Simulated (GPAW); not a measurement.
# NiO2 (C2/m) in GPAW: reference runs

Reference runs on NiO2: the cell as given and a disturbed copy.

Program: GPAW 26.7.0. These are calculated values, not measurements. Logs are shortened: lines on timing, memory, paths and dates and some standing lists are left out, and cuts for length are marked. The log counts tension as positive stress, the text compression.

### Step 1. The crystal as given

It takes space group C2/m (No. 12, monoclinic). Conventional cell: a = 4.875 Å, b = 2.814 Å, c = 4.802 Å, α = 90.00°, β = 109.55°, γ = 90.00°. Ni (site symmetry 2/m) is surrounded by 6 O at 1.92 to 1.95 Å. O (site symmetry m) is surrounded by 3 Ni at 1.92 to 1.95 Å.

### Step 2. Single point, PBEsol, collinear spin, ferromagnetic start

File run.py:

```python
from ase import Atoms
from ase.dft.bandgap import bandgap
from ase.io import write
from ase.units import GPa
from gpaw import GPAW, PW, setup_paths

setup_paths.insert(0, '.')

atoms = Atoms(['Ni', 'O', 'O'],
              cell=[[2.4377, -1.40705, 0.0],
                    [2.4377, 1.40705, 0.0],
                    [-1.6073222799, 0.0, 4.5253057372]],
              scaled_positions=[[0.0, 0.0, 0.0],
                                [0.262, 0.262, 0.769],
                                [0.738, 0.738, 0.231]],
              pbc=True)
atoms.set_initial_magnetic_moments([1.0, 0.0, 0.0])

calc = GPAW(mode=PW(800),
            xc='PBEsol',
            kpts={'size': (11, 11, 6), 'gamma': True},
            occupations={'name': 'fermi-dirac', 'width': 0.05},
            nbands=26,
            convergence={'density': 1e-05, 'energy': 1e-05},
            maxiter=150,
            txt='gpaw.txt')
atoms.calc = calc
energy = atoms.get_potential_energy()
forces = atoms.get_forces()
stress = atoms.get_stress()
calc.write('gs.gpw')
write('result.traj', atoms)
print(f'Energy: {energy:.6f} eV')
print('Forces (eV/A):')
print(forces.round(4))
print('Stress (GPa):', (stress / GPa).round(3))
print('Moments:', calc.get_magnetic_moments().round(3))
print('Fermi level:', round(calc.get_fermi_level(), 4), 'eV')
print(f'Gap: {bandgap(calc)[0]:.4f} eV, direct: {bandgap(calc, direct=True)[0]:.4f} eV')
```

Potentials or basis: PAW data sets generated in the run's folder for this functional, pw.

The run is started by

```
$ gpaw-setup -f PBEsol Ni O
$ OMP_NUM_THREADS=1 python run.py
```

gpaw.txt:

```text
__  _  _
 | _ |_)|_||  |
 |__||  | ||/\| - 26.7.0

Input parameters:
  mode=PW(ecut=800.0),
  convergence={'density': 1e-05, 'energy': 1e-05},
  kpts=MonkhorstPack(size=(11, 11, 6), gamma=True),
  maxiter=150,
  nbands=26,
  occupations=Occupations(name='fermi-dirac', width=0.05),
  xc=XC(name='PBEsol')

Diagonalizing LCAO Hamiltonian
Converting LCAO to pw mode

       O

               O

       Ni

Atoms  # Å, Bohr magnetons
|   | symbol |        x |         y |        z |    initial magnetic moments |
|---|--------|----------|-----------|----------|-----------------------------|
| 0 |     Ni | 0.000000 |  0.000000 | 0.000000 | ( 0.0000,  0.0000,  1.0000) |
| 1 |      O | 0.041324 | -0.000000 | 3.479960 | ( 0.0000,  0.0000,  0.0000) |
| 2 |      O | 3.226754 |  0.000000 | 1.045346 | ( 0.0000,  0.0000,  0.0000) |

Unit cell  # Å
| periodic |         x |         y |        z |  lengths |     angles |
|----------|-----------|-----------|----------|----------|------------|
|      yes |  2.437700 | -1.407050 | 0.000000 | 2.814635 | 106.850594 |
|      yes |  2.437700 |  1.407050 | 0.000000 | 2.814635 | 106.850594 |
|      yes | -1.607322 |  0.000000 | 4.525306 | 4.802278 |  59.987422 |

Number of symmetries: 4
Symmetry operations  # r_c * U_cc + t_c -> r_c
|   | kind |            matrix            |
|---|------|------------------------------|
| 0 |  E   |  1, 0, 0,  0, 1, 0,  0, 0, 1 |
| 1 |  σ   |  0, 1, 0,  1, 0, 0,  0, 0, 1 |
| 2 |  C2  |  0,-1, 0, -1, 0, 0,  0, 0,-1 |
| 3 |  i   | -1, 0, 0,  0,-1, 0,  0, 0,-1 |

BZ-sampling:
  Number of BZ points: 726
  Number of IBZ points: 204

  Monkhorst-Pack size: [11, 11, 6]
  Monkhorst-Pack shift: [0.0, 0.0, 0.08333333333333333]

K-points  # in reciprocal-cell coordinates
|     |                                coordinates |     weight |
|-----|--------------------------------------------|------------|
|   0 | (  0.00000000,   0.00000000,   0.00000000) | 0.00137741 |
|   1 | (  0.00000000,   0.00000000,   0.16666667) | 0.00275482 |
|   2 | (  0.00000000,   0.00000000,   0.33333333) | 0.00275482 |
|   3 | (  0.00000000,   0.00000000,   0.50000000) | 0.00137741 |
|   4 | (  0.09090909,  -0.09090909,   0.00000000) | 0.00275482 |
|   5 | (  0.09090909,  -0.09090909,   0.16666667) | 0.00550964 |
|   6 | (  0.09090909,  -0.09090909,   0.33333333) | 0.00550964 |
|   7 | (  0.09090909,  -0.09090909,   0.50000000) | 0.00275482 |
|   8 | (  0.09090909,   0.00000000,  -0.33333333) | 0.00550964 |
|   9 | (  0.09090909,   0.00000000,  -0.16666667) | 0.00550964 |
| ... |                                            |            |
| 203 | (  0.45454545,   0.45454545,   0.50000000) | 0.00275482 |

Plane wave coefficients: 1618
Cutoff: 800.0 eV

Spin-components: 2 (collinear spins)
Bands:           26
Projectors:      16
Spin-degeneracy: 1
Datatype:        complex128

Parallelization:
  kpt:    1
  domain: 1
  band:   1

Density:
  Valence electrons: 28.0
  Components: 2
  Grid points: [20 20 32]
  Charge: 0.0  # |e|

Potential:
  Grid points: [20 20 32]

species:
  Ni:
    name:    Nickel
    Z:       28.0
    valence: 16
    core:    12
    charge:  0.0  # [|e|]
    compensation charges:
      type: gauss
      rc: 0.36  # [Å]
      lmax: 2
    cutoffs:
      filter: 2.14  # [Å]
      core: 1.98  # [Å]
    projectors
    | kind |    occ | energy [eV] | rcut [Å] |
    |------|--------|-------------|----------|
    |   4s |  2.000 |      -5.661 |    1.164 |
    |   3p |  6.000 |     -71.261 |    1.207 |
    |   4p |  0.000 |      -1.193 |    1.207 |
    |   3d |  8.000 |      -8.901 |    1.138 |
    |    s |        |      21.550 |    1.164 |
    |    d |        |      18.310 |    1.138 |

    Using partial waves for Ni as LCAO basis

  O:
    name:    Oxygen
    Z:       8.0
    valence: 6
    core:    2
    charge:  0.0  # [|e|]
    compensation charges:
      type: gauss
      rc: 0.21  # [Å]
      lmax: 2
    cutoffs:
      filter: 1.17  # [Å]
      core: 0.83  # [Å]
    projectors
    | kind |    occ | energy [eV] | rcut [Å] |
    |------|--------|-------------|----------|
    |   2s |  2.000 |     -23.808 |    0.688 |
    |   2p |  4.000 |      -8.972 |    0.598 |
    |    s |        |       3.404 |    0.688 |
    |    p |        |      18.239 |    0.598 |
    |    d |        |       0.000 |    0.619 |

    Using partial waves for O as LCAO basis

Reference energy: -45400.522703  # eV

eigensolver:
  PPCG
  Converge bands: occupied
  niter=2

density mixing:
  MSR1-Mixer
  Pratt-step length: 0.05
  Maximum mixing coefficient: 0.75
  Old densities: 10
  SVD Regularization: 0.005
  Good broyden scale: 1.0
  Trust region scale: 1.0
  Backstep threshold: 4.0
  History deletion threshold: 6.0
  Fourier metric: weight=20.0, sigma=0.015

occupation numbers:
  Fermi-Dirac:
    width: 0.0500  # eV

poisson solver:
  ecut: 6400.0  # eV

xc functional:
  name: PBEsol with 2 nearest neighbor stencil

convergence criteria:
- Maximum integral of absolute [dens]ity change: 1e-05 electrons / valence electron
- Maximum [total energy] change in last 3 cyles: 1e-05 eV / valence electron
- Maximum integral of absolute [eigenst]ate change: 4e-08 eV^2 / valence electron
maximum number of iterations: 150

SCF iterations
|iter     | |      energy | eigst |  dens |  magmom |
|---------|-|-------------|-------|-------|---------|
|iter:   1| |  -21.659636 | +0.22 |       |  +1.0002|
|iter:   2| |  -20.960769 | -2.08 | -0.92 |  +0.9503|
|iter:   3| |  -20.621480 | -2.59 | -1.04 |  +0.7407|
|iter:   4| |  -20.646423 | -2.80 | -1.27 |  +0.3925|
|iter:   5| |  -20.653776 | -3.17 | -1.51 |  +0.1132|
|iter:   6| |  -20.659887 | -3.67 | -1.92 |  -0.0273|
|iter:   7| |  -20.661275 | -5.10 | -2.37 |  -0.0171|
|iter:   8| |  -20.662012 | -5.25 | -2.67 |  -0.0021|
|iter:   9| |  -20.662030 | -6.21 | -3.23 |  +0.0002|
|iter:  10| |  -20.662033c| -7.14 | -3.76 |  +0.0004|
|iter:  11| |  -20.662033c| -8.40c| -4.39 |  +0.0001|
|iter:  12| |  -20.662033c| -8.03c| -4.86 |  +0.0000|
|iter:  13| |  -20.662033c| -8.88c| -5.41c|  -0.0000|

Converged in 13 steps
Energy contributions relative to reference atoms: (reference = -45400.522703)

Energy contributions:
  Kinetic:           7.781042
  Coulomb:         -10.455941
  Zero:              0.472160
  External:          0.000000
  Xc:              -18.459284
  Entropy:          -0.000020
  Spinorbit:         0.000000
  ----------------------------
  Free energy:     -20.662043
  Extrapolated:    -20.662033

dipole moment: (-6.860149, -0.000000, -9.499246)  # |e|*Ang

Total magnetic moment: (0.000000, 0.000000, -0.000004)

Local magnetic moments
|        x |        y |         z |
|----------|----------|-----------|
| 0.000000 | 0.000000 | -0.000002 |  # Ni   0
| 0.000000 | 0.000000 |  0.000001 |  # O    1
| 0.000000 | 0.000000 |  0.000001 |  # O    2

Fermi level: 3.528
Eigenvalues  # (at kpt = [0.000, 0.000, 0.000])
| band index |      eig [eV] | occ [0-1] |      eig [eV] | occ [0-1] |
|------------|---------------|-----------|---------------|-----------|
|          0 |       -61.128 |     1.000 |       -61.128 |     1.000 |
|        ... |               |           |               |           |
|          6 |        -1.637 |     1.000 |        -1.637 |     1.000 |
|          7 |        -1.557 |     1.000 |        -1.557 |     1.000 |
|          8 |         1.204 |     1.000 |         1.204 |     1.000 |
|          9 |         1.245 |     1.000 |         1.245 |     1.000 |
|         10 |         2.252 |     1.000 |         2.252 |     1.000 |
|         11 |         2.320 |     1.000 |         2.320 |     1.000 |
|         12 |         2.532 |     1.000 |         2.532 |     1.000 |
|         13 |         2.650 |     1.000 |         2.650 |     1.000 |
|         14 |         4.984 |     0.000 |         4.984 |     0.000 |
|         15 |         5.101 |     0.000 |         5.101 |     0.000 |
|         16 |        10.254 |     0.000 |        10.254 |     0.000 |
|         17 |        13.773 |     0.000 |        13.773 |     0.000 |
|         18 |        18.416 |     0.000 |        18.416 |     0.000 |
|         19 |        22.245 |     0.000 |        22.245 |     0.000 |
|         20 |        22.414 |     0.000 |        22.414 |     0.000 |
|         21 |        26.284 |     0.000 |        26.284 |     0.000 |
|        ... |               |           |               |           |
|         25 |        29.504 |     0.000 |        29.504 |     0.000 |

Gap: 0.695 eV
Transition (v -> c):
  (s=0, k=47, n=13, [0.18, 0.18, 0.50]) -> (s=1, k=87, n=14, [0.27, 0.27, 0.50])
Direct/indirect transitions are different
Direct gap: 0.845 eV
Transition at: (s=0->1, k=87, n=13, [0.27, 0.27, 0.50])

Forces  # eV/Ang
|        x |       y |        z |
|----------|---------|----------|
|  0.00000 | 0.00000 |  0.00000 |  # Ni   0
| -0.21733 | 0.00000 |  1.87535 |  # O    1
|  0.21733 | 0.00000 | -1.87535 |  # O    2

Stress tensor  # eV/Ang^3
|         x |        y |         z |
|-----------|----------|-----------|
|  0.080467 | 0.000000 | -0.014195 |
|  0.000000 | 0.071989 |  0.000000 |
| -0.014195 | 0.000000 |  0.115596 |

# Writing to gs.gpw (mode='')
```

Run time: 3 min. Hardware: 1 thread of Intel Xeon 6975P-C (Granite Rapids), shared host; peak memory 0.51 GiB.

Results:

- Free energy: -20.6620 eV
- Pressure: -14.3 GPa
- Largest force: 1.888 eV/Å
- Band gap on the k mesh: 0.70 eV, indirect (least direct gap 0.84 eV)
- Net moment: 0.00 μB per cell

Forces in eV/Å, atoms in the order of the input:
```
Ni   0.000  0.000  0.000
O   -0.217  0.000  1.875
O    0.217  0.000 -1.875
```

Caveat: the stock nickel data set gives pressures a few GPa off other programs; the run has no moments, though such compounds are often magnetic; a magnetic state may lie lower; an odd mesh through Γ misses points on the zone boundary, where band edges often lie; forces of over 1 eV/Å show positions far from the minimum, so gaps and moduli don't describe the material at rest.

### Step 3. Single point, PBEsol, collinear spin, ferromagnetic start (atoms moved at random, drawn with an rms of 0.05 Å)

File run.py:

```python
from ase import Atoms
from ase.dft.bandgap import bandgap
from ase.io import write
from ase.units import GPa
from ase.parallel import parprint
from gpaw import GPAW, PW, setup_paths

setup_paths.insert(0, '.')

atoms = Atoms(['Ni', 'O', 'O'],
              cell=[[2.4377, -1.40705, 0.0],
                    [2.4377, 1.40705, 0.0],
                    [-1.6073222799, 0.0, 4.5253057372]],
              scaled_positions=[[0.017857, -0.003764, 0.006694],
                                [0.261066, 0.271057, 0.770327],
                                [0.74577, 0.745263, 0.247747]],
              pbc=True)
atoms.set_initial_magnetic_moments([1.0, 0.0, 0.0])

calc = GPAW(mode=PW(800),
            xc='PBEsol',
            kpts={'size': (11, 11, 6), 'gamma': True},
            occupations={'name': 'fermi-dirac', 'width': 0.05},
            nbands=26,
            convergence={'density': 1e-05, 'energy': 1e-05},
            maxiter=150,
            txt='gpaw.txt')
atoms.calc = calc
energy = atoms.get_potential_energy()
forces = atoms.get_forces()
stress = atoms.get_stress()
calc.write('gs.gpw')
write('result.traj', atoms)
parprint(f'Energy: {energy:.6f} eV')
parprint('Forces (eV/A):')
parprint(forces.round(4))
parprint('Stress (GPa):', (stress / GPa).round(3))
parprint('Moments:', calc.get_magnetic_moments().round(3))
parprint('Fermi level:', round(calc.get_fermi_level(), 4), 'eV')
parprint(f'Gap: {bandgap(calc)[0]:.4f} eV, direct: {bandgap(calc, direct=True)[0]:.4f} eV')
```

Potentials or basis: PAW data sets generated in the run's folder for this functional, pw.

The run is started by

```
$ gpaw-setup -f PBEsol Ni O
$ OMP_NUM_THREADS=1 mpirun -n 4 gpaw python run.py
```

gpaw.txt:

```text
__  _  _
 | _ |_)|_||  |
 |__||  | ||/\| - 26.7.0

Input parameters:
  mode=PW(ecut=800.0),
  convergence={'density': 1e-05, 'energy': 1e-05},
  kpts=MonkhorstPack(size=(11, 11, 6), gamma=True),
  maxiter=150,
  nbands=26,
  occupations=Occupations(name='fermi-dirac', width=0.05),
  xc=XC(name='PBEsol')

Diagonalizing LCAO Hamiltonian
Converting LCAO to pw mode

       O

               O

       Ni

Atoms  # Å, Bohr magnetons
|   | symbol |        x |         y |        z |    initial magnetic moments |
|---|--------|----------|-----------|----------|-----------------------------|
[... 186 lines left out ...]
|        x |        y |         z |
|----------|----------|-----------|
| 0.000000 | 0.000000 |  0.000002 |  # Ni   0
| 0.000000 | 0.000000 |  0.000038 |  # O    1
| 0.000000 | 0.000000 | -0.000035 |  # O    2

Fermi level: 3.487
Eigenvalues  # (at kpt = [0.000, 0.000, 0.000])
| band index |      eig [eV] | occ [0-1] |      eig [eV] | occ [0-1] |
|------------|---------------|-----------|---------------|-----------|
|          0 |       -61.067 |     1.000 |       -61.067 |     1.000 |
|        ... |               |           |               |           |
|          6 |        -1.416 |     1.000 |        -1.416 |     1.000 |
|          7 |        -1.318 |     1.000 |        -1.318 |     1.000 |
|          8 |         1.224 |     1.000 |         1.224 |     1.000 |
|          9 |         1.263 |     1.000 |         1.263 |     1.000 |
|         10 |         2.305 |     1.000 |         2.305 |     1.000 |
|         11 |         2.422 |     1.000 |         2.422 |     1.000 |
[... 8 lines left out ...]
|         20 |        22.473 |     0.000 |        22.473 |     0.000 |
|         21 |        26.188 |     0.000 |        26.188 |     0.000 |
|        ... |               |           |               |           |
|         25 |        29.448 |     0.000 |        29.448 |     0.000 |

Gap: 0.620 eV
Transition (v -> c):
  (s=1, k=147, n=13, [0.18, 0.18, 0.50]) -> (s=0, k=219, n=14, [0.27, 0.27, 0.50])
Direct/indirect transitions are different
Direct gap: 0.742 eV
Transition at: (s=1->0, k=219, n=13, [0.27, 0.27, 0.50])

Forces  # eV/Ang
|        x |        y |        z |
|----------|----------|----------|
| -0.14604 |  0.67082 |  0.24940 |  # Ni   0
| -0.15419 | -0.40395 |  2.22070 |  # O    1
|  0.30023 | -0.26685 | -2.46999 |  # O    2

Stress tensor  # eV/Ang^3
|         x |         y |         z |
|-----------|-----------|-----------|
|  0.093767 | -0.001242 | -0.015381 |
| -0.001242 |  0.085301 | -0.004467 |
| -0.015381 | -0.004467 |  0.149599 |

# Writing to gs.gpw (mode='')
```

It took 2.4 min on 4 MPI ranks of Intel Xeon Platinum 8488C (Sapphire Rapids), shared host; peak memory 0.34 GiB.

Results:

- Free energy: -20.4971 eV
- Pressure: -17.6 GPa
- Largest force: 2.502 eV/Å
- Band gap on the k mesh: 0.62 eV, indirect (least direct gap 0.74 eV)
- Net moment: 0.00 μB per cell

Forces in eV/Å, atoms in the order of the input:
```
Ni  -0.146  0.671  0.249
O   -0.154 -0.404  2.221
O    0.300 -0.267 -2.470
```

Levels at points of the mesh, in eV from the valence-band top:
Spin up:
```
           k point  band 10  band 11  band 12  band 13  band 14  band 15  band 16  band 17  band 18  band 19
(0.00, 0.00, 0.00)    -1.87    -0.82    -0.71    -0.63    -0.43     1.72     1.85     6.91    10.62    15.35
(0.00, 0.00, 0.50)    -1.90    -1.87    -0.90    -0.80    -0.36     1.78     1.94     8.56    10.00    15.81
```
Spin down:
| k point | band 12 | band 13 | band 14 | band 15 | band 16 | band 17 |
| --- | --- | --- | --- | --- | --- | --- |
| (0.00, 0.00, 0.00) | -0.71 | -0.63 | -0.43 | 1.72 | 1.85 | 6.91 |
| (0.00, 0.00, 0.50) | -0.90 | -0.80 | -0.36 | 1.78 | 1.94 | 8.56 |

Caveat: the stock nickel data set gives pressures a few GPa off other programs; the run has no moments, though such compounds are often magnetic; a magnetic state may lie lower; an odd mesh through Γ misses points on the zone boundary, where band edges often lie.
